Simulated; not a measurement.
Space group R3m:H (No. 160). a = 3.976 Å, b = 3.976 Å, c = 19.494 Å, α = 90.00°, β = 90.00°, γ = 120.00°
| atom | site | symmetry | x | y | z |
| --- | --- | --- | --- | --- | --- |
| Ga | 3a | 3m | 0.0000 | 0.0000 | 0.0025 |
| Ga | 3a | 3m | 0.3333 | 0.6667 | 0.1640 |
| P | 3a | 3m | 0.3333 | 0.6667 | 0.0416 |
| As | 3a | 3m | 0.6667 | 0.3333 | 0.2085 |

Equation of state of this Ga2AsP structure (not necessarily the ground state), with shape and atoms relaxed at each volume where symmetry leaves them free. These are results of an electronic-structure code, DFT PBE, scalar-relativistic, plane waves, PAW, not measurements.

Plane waves to 420 eV, a k mesh through Γ of 12×12×12 on the computed 4-atom cell and Gaussian smearing (0.02 eV); no spin polarisation.

```tsv
V (Å³/atom)	E − E(largest V) (meV/atom)	P (GPa)	gap on mesh (eV)
20.910	3.85	4.86	1.14
21.577	-10.76	2.23	0.94
22.244	-15.26	0.00	0.73
22.912	-11.23	-1.88	0.52
23.579	0.00	-3.46	0.31
```

Question: Fit a third-order Birch–Murnaghan equation to E(V).

Answer: V0 = 22.24 Å³/atom, B0 = 68 GPa, B0' = 4.7.

Time and hardware: 5 of the runs behind this (inputs of 4 atoms) took 1.9 to 3.3 min of wall time each (median 3 min), on one thread of Arm Neoverse V1 or Intel Xeon at 2.7 GHz. The hosts were shared with other jobs. The program was a development build.
